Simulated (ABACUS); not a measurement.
LaAs:

```
La As
1.0
     0.00000    3.07550    3.07550
     3.07550    0.00000    3.07550
     3.07550    3.07550    0.00000
La As
1 1
Direct
  0.50000 0.50000 0.50000
  0.00000 0.00000 0.00000
```

```yaml
Program: ABACUS 3.10.1
Task: single point
Functional: PBE
Potentials_or_basis: PseudoDojo NC SR 0.4.1 PBE standard
Cutoff: 1510 eV
Density_cutoff: 6041 eV
Basis: DZP LCAO (the cutoffs set its grid)
k_mesh: 8 × 8 × 8
Occupations: fermi-dirac, width 0.05 eV
Spin: no spin polarisation
```

On this cell: pressure 1.9 GPa; largest force zero by symmetry; band gap on the k mesh none (metal or under the smearing width).

The same run follows on a disturbed copy (atoms moved at random, drawn with an rms of 0.05 Å):

```
La As
1.0
     0.00000    3.07550    3.07550
     3.07550    0.00000    3.07550
     3.07550    3.07550    0.00000
La As
1 1
Cartesian
  3.0823 3.0753 3.0294
  0.0085 0.0486 0.0106
```

Problem. What changes?

Solution. The energy (extrapolated to zero smearing) moves by +4.0 meV/atom; pressure 2.0 GPa; largest force 0.233 eV/Å; band gap on the k mesh none (metal or under the smearing width).

Forces in eV/Å, atoms in the order of the input:
```
La   0.005  0.152  0.177
As  -0.005 -0.152 -0.177
```

Stress tensor (GPa, compression positive):
```
 1.86  0.00  0.00
 0.00  2.06 -0.09
 0.00 -0.09  2.13
```

Caveats: the atomic orbitals were generated for these runs and aren't a published set; the basis of atomic orbitals isn't converged, which shifts pressures, moduli and gaps.

Timing: of two timed runs behind this (PBE single point; inputs of 2 atoms), the shorter took 6.7 s of wall time and the longer 10 s, on 4 MPI ranks of AMD EPYC 7B13 (Zen 3). Launch command: `OMP_NUM_THREADS=1 mpirun -np 4 abacus > log`. The hosts were shared with other jobs, which can slow a run.
